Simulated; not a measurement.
EuMg2Sb2:

```xyz
5
Lattice="4.6950 0.0000 0.0000 -2.3475 4.0660 0.0000 0.0000 0.0000 7.7240" Properties=species:S:1:pos:R:3 pbc="T T T"
Eu    0.0000    0.0000    0.0000
Sb    0.0000    2.7107    1.9534
Sb    2.3475    1.3553    5.7706
Mg    2.3475    1.3553    2.8517
Mg    0.0000    2.7107    4.8723
```

| Quantity | Value |
| --- | --- |
| Program | unnamed code |
| Task | relaxation of cell and atoms |
| Functional | RPBE |
| Potentials or basis | built-in PAW |
| Cutoff | 420 eV (not typed: the program's choice for these potentials) |
| k mesh | 7 × 7 × 4 |
| Occupations | fermi-dirac, width 0.05 eV |
| Spin | collinear spin, ferromagnetic start |
| Starting moments | [7.0, 0.0, 0.0, 0.0, 0.0] μB |

At the start: volume 29.49 Å³/atom.

Where does the relaxation end?

It ends after 5 steps and the volume is 30.85 Å³/atom (+4.6 %); space group P-3m1 (No. 164, to 0.05 Å); moment 7.00 μB per cell.

Step by step:
```tsv
step	energy change (eV)	largest force (eV/Å)	volume (Å³)
1	0.0000	0.1206	147.45
2	-0.0343	0.0986	155.16
3	-0.0377	0.0208	154.33
4	-0.0379	0.0047	154.23
5	-0.0393	0.0046	154.23
```

Final structure:
```
Eu Sb Mg
1.0
     4.77833    0.00000    0.00000
    -2.38916    4.13815    0.00000
     0.00000    0.00000    7.79985
Eu Sb Mg
1 2 2
Direct
  0.00000 0.00000 0.00000
  0.33333 0.66667 0.25198
  0.66667 0.33333 0.74802
  0.66667 0.33333 0.36978
  0.33333 0.66667 0.63022
```

Caveat: the plane-wave basis is chosen anew once the cell has moved, so the energies of steps on either side of that aren't comparable; a cell with one magnetic atom can't hold antiferromagnetic order, which such compounds often take; without U or exact exchange the f levels are misplaced, which can close gaps and shift moments and volumes; the PAW data sets come from PBE, with cores solved anew for the run's functional, which leaves a small shift of forces and pressure.

Timing: the RPBE cell relaxation behind this (5 atoms in its input) took 47 s (wall time) on 2 threads of Intel Xeon Platinum 8375C (Ice Lake), with a peak memory of 0.72 GiB. The command was `dft run input.yaml --threads 2 --pin off --max-ram 5632MiB --backend cpu --events-out ev --progress --plain --runs-dir out`. The host was shared, and the program was a development build.
